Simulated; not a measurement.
**CuNiO2 under changes of volume**

One of the cells (9.840 Å³/atom); the others are scaled copies at fixed shape and fractional positions:

```
Cu Ni O
1.0
     2.74639   -1.43237    0.00000
     2.74639    1.43237    0.00000
    -2.72488    0.00000    5.00280
Cu Ni O
1 1 2
Direct
  0.00000 0.00000 0.00000
  0.00000 0.00000 0.50000
  0.42908 0.42908 0.73130
  0.57092 0.57092 0.26870
```

The cell comes from a database or a generator and needn't be the stable form of this composition.

* Program: an electronic-structure code
* Functional: PBEsol
* Potentials or basis: all-electron LAPW, scalar-relativistic
* Cutoff: 419 eV (chosen from the basis error)
* Basis error allowed: 0.001 eV/atom
* k mesh: 11 × 11 × 6
* Occupations: fermi-dirac, width 0.05 eV
* Spin: collinear spin, ferromagnetic start
* Starting moments: [0.6, 1.0, 0.0, 0.0] μB

| volume (Å³/atom) | energy over the lowest point (meV/atom) | pressure (GPa) | largest force (eV/Å) |
| --- | --- | --- | --- |
| 9.250 | 0.00 | 0.4 | 0.553 |
| 9.446 | 2.11 | -3.8 | 0.527 |
| 9.643 | ? | ? | ? |
| 9.840 | 20.36 | -10.8 | 0.487 |
| 10.037 | 35.46 | -13.7 | 0.473 |
| 10.234 | 53.95 | -16.3 | 0.462 |
| 10.430 | 75.44 | -18.6 | 0.454 |

Problem. What does the run at 9.643 Å³/atom give?

Solution. Energy over the lowest point 9.08 meV/atom; pressure -7.5 GPa; largest force 0.505 eV/Å.

Worked out: A Birch-Murnaghan fit of order 3 (a polynomial in V^(-2/3)) to the other rows has its minimum at 9.27 Å³/atom with B0 = V·E''(V) = 205 GPa and B' = 4.4 at fixed shape and positions, which overstates the stiffness. It gives 9.08 meV/atom at 9.643 Å³/atom, against the run's 9.08, and -dE/dV = -7.5 GPa, against -7.5.

Energies are extrapolated to zero smearing.

Caveats: the starting moments weren't kept.

Cost: 7 timed runs behind this (PBEsol single point; inputs of 4 atoms) needed 1.8 to 2 min of wall time each (median 2 min), on 4 threads of Arm Neoverse V2. Launch command: `dft run input.yaml --threads 4 --pin off --max-ram 12288MiB --backend cpu --events-out ev --progress --plain --runs-dir out`. The hosts were shared with other jobs. The program was a development build.
